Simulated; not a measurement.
Working through an SCF with error handling of YMg, space group R-3m

With the DFT code, driven from Python.

Run as a notebook:

```python
import dft as az
```

```python
crystal = (
    az.Lattice.of([1.73342783, 1.00079502, 5.54234702], [-1.73342783, 1.00079502, 5.54234702], [0.0, -2.00159005, 5.54234702])
    .atom('Y', [0.5, 0.5, 0.5])
    .atom('Mg', [0.0, 0.0, 0.0])
)
```

```python
calc = crystal.calculation()
calc = calc.functional('pbesol').basis(260, xc_grid=1)
calc = calc.accuracy('low')
calc = calc.kpoints(mesh=(10, 10, 10))
calc = calc.occupations('fermi_dirac').mixing('broyden', ndim=12, beta=0.2)
calc = calc.initial_density(normalization='atom')
calc = calc.scf(tolerance=1e-05, max_iterations=80, lower_state_search='light', self_checks='low')
```

```python
token = az.CancelToken()
```

```python
def watch(event):
    if event['event'] == 'scf_iter':
        row = event['data']
        print(f'iteration {row["iter"]:2d}  Harris-Foulkes {row["harris_foulkes_ev"]:.5f} eV  residual {row["dr2_ev"]:.2e} eV')
        if row['dr2_ev'] < 1e-3:
            token.cancel()
```

```python
try:
    calc.session().plan().execute(on_event=watch, cancel=token)
    print('finished before the stop was seen')
except az.CancelledError:
    print('stopped by the token')
```

    DeckWarning: basis.ecutwfc = 260 eV is below the records' recommended 420 eV, and the density's cutoff is lower with it unless basis.ecutrho_ratio is high enough to keep the records' density cutoff: compare with a run at a higher cutoff
    iteration  1  Harris-Foulkes -5707.17705 eV  residual 1.19e+00 eV
    iteration  2  Harris-Foulkes -5707.10337 eV  residual 8.55e-01 eV
    iteration  3  Harris-Foulkes -5706.91905 eV  residual 1.84e-02 eV
    iteration  4  Harris-Foulkes -5706.91113 eV  residual 3.96e-03 eV
    iteration  5  Harris-Foulkes -5706.91172 eV  residual 1.04e-03 eV
    iteration  6  Harris-Foulkes -5706.90988 eV  residual 5.89e-05 eV
    stopped by the token

Notes:
- The settings weren't tested for convergence.
- The cutoff lies under the one recommended for these potentials.
- This cell is a computed structure, which may not be the phase found in nature.
- Warnings are shown shortened and without file and line.
- Hardware and time: 1.8 s on 1 thread of Arm Neoverse V2, with other jobs on the host, peak memory 0.34 GiB.

(Lines on the test bed's own set-up are left out of the output.)
